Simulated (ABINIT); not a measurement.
Here is an ABINIT 10.8.3 (patched build) calculation.

Contents of run.abi:

```
# Datasets: one volume each
ndtset 7
getwfk -1
scalecart1 3*0.9795861087
scalecart2 3*0.9864848297
scalecart3 3*0.9932883884
scalecart4 3*1.0000000000
scalecart5 3*1.0066227096
scalecart6 3*1.0131594038
scalecart7 3*1.0196128224

# Pseudopotentials
pp_dirpath "./"
pseudos "Ta.GGA_PBE-JTH.xml"

# Structure
acell 3*1.0 Angstrom
rprim
    -1.6512800000     1.6512800000     1.6512800000
     1.6512800000    -1.6512800000     1.6512800000
     1.6512800000     1.6512800000    -1.6512800000
ntypat 1
znucl 73
natom 1
typat 1
xred
     0.0000000000     0.0000000000     0.0000000000

# Plane-wave basis
ecut 517.016339 eV
pawecutdg 38.0

# k points
kptopt 1
ngkpt 11 11 11
nshiftk 1
shiftk 0.0 0.0 0.0

# Exchange and correlation
ixc -106132
vdw_xc 7

# Bands and occupations
nband 11
occopt 3
tsmear 0.05 eV

# SCF cycle
nstep 100
tolvrs 1.0e-9

# Output
iomode 3
prtwf 1
prtden 0
prteig 0
prtebands 0
enunit 1
```

Potentials or basis: JTH PAW PBE v2.0.

Command:

```bash
$ abinit run.abi > log 2>&1
```

Problem. What does it give for the equilibrium volume?

Solution. 16.80 Å³/atom (rough: see the caveat).

Problem. What does it give for the bulk modulus?

Solution. 237 GPa (rough).

Energy against volume, from the lowest point:
```tsv
volume (Å³/atom)	energy (meV/atom)
16.930	0.00
17.290	9.40
17.650	28.44
18.010	56.47
18.371	92.35
18.731	135.19
19.091	184.42
```

Caveat: pressures at fixed basis lie under the slope of the energies; the minimum lies near or beyond the end of the volumes run; the PAW data sets were made with another functional, which shifts forces and pressure a little. Spin-orbit coupling is left out, which matters for the levels of Ta.

Time and hardware: the BP86+D3(BJ) equation of state behind this took 57 s (wall time) on one thread of Intel Xeon at 2.7 GHz. The host was shared with other jobs.
